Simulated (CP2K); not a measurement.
ZrO2:

```
Zr O
1.0
     5.26000    0.00000    0.00000
     0.00000    5.06800    0.00000
     0.00000    0.00000    5.07700
Zr O
4 8
Direct
  0.53000 0.73300 0.25000
  0.47000 0.26700 0.75000
  0.03000 0.26700 0.25000
  0.97000 0.73300 0.75000
  0.72900 0.46300 0.50000
  0.27100 0.53700 0.00000
  0.22900 0.53700 0.50000
  0.77100 0.46300 0.00000
  0.86100 0.93200 0.39400
  0.13900 0.06800 0.89400
  0.36100 0.06800 0.39400
  0.63900 0.93200 0.89400
```

Measurements of this composition are mostly on another form, of space group No. 14.

Base run:

* Program: CP2K 2026.2
* Functional: PBE
* Potentials or basis: POTENTIAL_UZH Zr GTH-PBE-q12, O GTH-PBE-q6; ccGRB-D basis
* Density cutoff: 9524 eV
* k mesh: 4 × 4 × 4
* Occupations: fermi-dirac, width 0.05 eV
* Spin: no spin polarisation

Its results: band gap on the k mesh 3.89 eV, indirect (least direct gap 4.03 eV); pressure 9.8 GPa; largest force 0.267 eV/Å.

Problem. The run is repeated on the same cell with these changes: potentials or basis from POTENTIAL_UZH Zr GTH-PBE-q12, O GTH-PBE-q6; ccGRB-D basis to POTENTIAL_UZH Zr GTH-PBE-q12, O GTH-PBE-q6; TZVP-MOLOPT-PBE-GTH basis; basis sets from Zr ccGRB-D-q12, O ccGRB-D-q6 to Zr TZVP-MOLOPT-PBE-GTH-q12, O TZVP-MOLOPT-PBE-GTH-q6. What comes out?

Solution. Band gap on the k mesh 3.90 eV, indirect (least direct gap 4.04 eV); pressure 8.3 GPa; largest force 0.248 eV/Å.

Caveats: the basis of atomic orbitals isn't converged, which shifts pressures, moduli and gaps.

Of two timed runs behind this (PBE band structure; inputs of 12 atoms), the shorter took 71 s of wall time and the longer 3.1 min, on one thread of Arm Neoverse V1. Launch command: `OMP_NUM_THREADS=1 cp2k.psmp -i zro2_bands.inp -o zro2_bands.out`. The hosts were shared, so the times are rough.
